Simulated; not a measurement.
Wanted: the native input for a run.

```yaml
Task: relaxation of cell and atoms
Functional: PBEsol
Potentials_or_basis: all-electron LAPW, scalar-relativistic
Basis_error_allowed: 0.001 eV/atom
k_mesh: 10 × 10 × 10
Occupations: fermi-dirac, width 0.05 eV
Spin: no spin polarisation
Target_pressure: 5 GPa
```

The system is NbC (Niobocarbide).

```
Nb C
1.0
     0.00000    2.23455    2.23455
     2.23455    0.00000    2.23455
     2.23455    2.23455    0.00000
Nb C
1 1
Direct
  0.00000 0.00000 0.00000
  0.50000 0.50000 0.50000
```

The input as run:

input.yaml

```yaml
crystal:
  lattice:
    - [0.0, 2.23455, 2.23455]
    - [2.23455, 0.0, 2.23455]
    - [2.23455, 2.23455, 0.0]
  atoms:
    - { symbol: Nb, position: [0.0, 0.0, 0.0] }
    - { symbol: C, position: [0.5, 0.5, 0.5] }
kpoints:
  mp_grid: { grid: [10, 10, 10] }
scf:
  occupations: { method: fermi_dirac, width: 0.05 }
hamiltonian:
  xc: pbesol
  pseudopotentials: { kind: all_electron, lapw: { basis_error: 0.001 } }
output:
  forces: true
  stress: true
relax:
  f_tol: 0.01
  max_steps: 60
  cell: { p_target: 5 }
```

Potentials or basis: all-electron LAPW, scalar-relativistic.

Launch:

```console
$ dft run input.yaml --threads 1 --pin off --max-ram 3072MiB --backend cpu --events-out ev --progress --plain --runs-dir out
```

Results of the run:

- Relaxed volume: 10.84 Å³/atom
- Relaxed cell: a = 3.130 Å, b = 3.130 Å, c = 3.130 Å, α = 60.00°, β = 60.00°, γ = 60.00°
- Space group after relaxing (to 0.05 Å): Fm-3m (No. 225)
- Energy change on relaxing (the enthalpy is what falls): +0.6 meV/atom
- Ionic steps: 5
- Pressure after relaxing: 5.0 GPa

Run time: 17 s on 1 thread of Intel(R) Xeon(R) Platinum 8488C (Sapphire Rapids) (shared host), peak memory 0.36 GiB.
